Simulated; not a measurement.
P4/mmm: 4 crystals compared

All 4 crystals share space group P4/mmm (No. 123) and the same kinds of sites, 2 atoms in the primitive cell. They are database entries and needn't be the stable phases. The set is a selection: crystals with a Fermi surface that the mesh didn't resolve were left out. Cells are relaxed by PAW under the functional.

Quantity: Fermi-surface sums. Level: PBEsol, all-electron LAPW, scalar-relativistic.

```
crystal     cell (conventional)  fine k mesh  smearing (eV)  N(E_F) (states/eV/atom)  ħω_p (r.m.s. of x, y, z) (eV)  Fermi speed (10⁶ m/s)
   TaRu  a = 3.024, c = 3.387 Å     20×20×16           0.05                        ?                              ?                      ?
   TiAl  a = 2.800, c = 4.029 Å     20×20×16           0.10                     0.87                            4.9                   0.39
   TiGa  a = 2.779, c = 3.914 Å     20×20×16           0.08                     0.67                            5.0                   0.45
   TiRh  a = 2.921, c = 3.385 Å     20×20×16           0.10                     1.34                            6.1                   0.35
```

Task: What did the calculation give for TaRu?

Result: N(E_F) = 0.96 states/eV/atom, ħω_p (r.m.s. of x, y, z) = 7.2 eV, Fermi speed = 0.53×10⁶ m/s.

Caveats: no spin-orbit coupling on heavy atoms (TaRu); these sums move with the mesh, by several per cent and more for small sheets.

Timing: 4 timed runs behind this (PBEsol band structure; inputs of 2 atoms) took 3 to 17 min of wall time each, on one thread of various Arm Neoverse and Intel Xeon processors. Launch command: `dft run input.yaml --threads 1 --pin off --max-ram 3072MiB --backend cpu --events-out ev --progress --plain --runs-dir out`. The hosts were shared with other jobs. The program was a development build.
